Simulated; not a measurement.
Calculated O-17 NMR of the central transition for YRhO3

Cell: a computed structure from the Materials Project (it need not be an observed phase), atoms as given.

Space group Pnma (No. 62); a = 5.7587, b = 7.5805, c = 5.2268 Å.

```csv
site,Wyckoff,site symmetry,x,y,z
Y,4c,.m.,0.4163,0.2500,0.0297
Rh,4a,-1,0.0000,0.0000,0.0000
O9,8d,1,0.1904,0.0613,0.3234
O17,4c,.m.,0.5515,0.2500,0.6322
```

One atom of each set is listed.

All values are calculated (DFT, LDA, plane waves and PAW, scalar-relativistic, 420 eV cutoff, Γ-centred 4×3×5 k-points, Fermi–Dirac smearing 0.02 eV), not measured.

O-17 has I = 5/2 and Q = -25.58 mb (Pyykkö 2018); at 18.8 T its Larmor frequency is ν₀ = 108.6 MHz. Only the quadrupole interaction is simulated: positions count from each site's isotropic chemical shift, and J coupling is left out, as are shift anisotropy and dipolar coupling, which fast spinning averages.

Q: Give C_Q, η, the quadrupolar product P_Q = |C_Q|(1 + η²/3)^½, the second-order isotropic shift and the breadth of the pattern (fast magic-angle spinning) for each O site.

A: 

```tsv
site	first shell	C_Q (MHz)	η	P_Q (MHz)	δ_QIS (ppm)	breadth (kHz)
O9	2 Rh at 2.06–2.07 Å, 3 Y at 2.26–2.67 Å	-6.71	0.35	6.85	-23.9	5.99
O17	2 Rh at 2.04 Å, 2 Y at 2.22–2.26 Å; also 1 Y at 3.24 Å	-6.09	0.70	6.57	-22.0	5.48
```

δ_QIS = −(ν_Q²/30ν₀²)[I(I+1) − 3/4](1 + η²/3) × 10⁶ ppm with ν_Q = 3|C_Q|/[2I(2I−1)]; it falls as 1/B₀² in ppm, and the breadth as 1/B₀ in kHz.

At this cell the LDA pressure is -10 GPa, so with LDA the cell would shrink if it were relaxed. Without spin–orbit coupling (the program notes it for Rh and Y) the gradients can shift by some per cent, and by up to a factor of two, as the program warns.

Run time: the run behind this (20 atoms in its input) needed 20 s (wall time) on one thread of Intel Xeon 6975P-C (Granite Rapids). Launch command: `dft run input.yaml --threads 1 --pin off --max-ram 2560MiB --backend cpu --events-out ev --progress --plain --runs-dir out`. The host was shared, and the program was a development build.
